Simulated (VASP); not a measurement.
Runs of VASP 6.6.1 on AlRh. The structure is cubic, space group Pm-3m (No. 221). Conventional cell: a = 2.977 Å, b = 2.977 Å, c = 2.977 Å, α = 90.00°, β = 90.00°, γ = 90.00°. Rh (site symmetry m-3m) is surrounded by 8 Al at 2.58 Å. Around Al (site symmetry m-3m) lie 8 Rh at 2.58 Å. The cell comes from a database or a generator and needn't be the stable form of this composition.

```tsv
level	gap on the mesh (eV)	pressure (GPa)	relaxed volume (Å³/atom)
PBEsol+D3(BJ)	none	-0.1	12.75
PBEsol+D4	none	0.0	(b)
PBEsol	none	0.0	(a)
PBEsol+D3	none	-0.1	12.80
PBEsol+rVV10	none	0.0	13.08
```

Alike in all rows: task relaxation of cell and atoms; potentials or basis VASP PAW PBE potentials, release 64 (Rh_pv, Al); no spin polarisation; cell relaxed; k mesh 9 × 9 × 9; cutoff (eV) 600; smearing fermi-dirac 0.05 eV.

Task: Fill in the values left out.

Result: (a) 13.12; (b) 12.88.

Caveats: the PAW data sets were made with another functional, which shifts forces and pressure a little; pairwise dispersion overbinds metals, which lowers pressure and volume (some runs).

A k mesh can miss the band edges, and the runs leave out spin-orbit coupling on Rh.

A gap of «none» marks a metal or a gap under the smearing width.

Runs at the PBE level aren't shown here.

Run times: 5 timed runs behind this (inputs of 2 atoms) took 9.6 to 33 s of wall time each (median 9.9 s), on one MPI rank of Intel Xeon 6975P-C (Granite Rapids). Among them: PBEsol cell relaxation, 9.6 s; PBEsol+D4 cell relaxation, 11 s. Launch command: `mpirun -np 1 vasp_std > vasp.out`. The times give a sense of scale, and aren't a controlled comparison. The hosts were shared, so the times are rough.
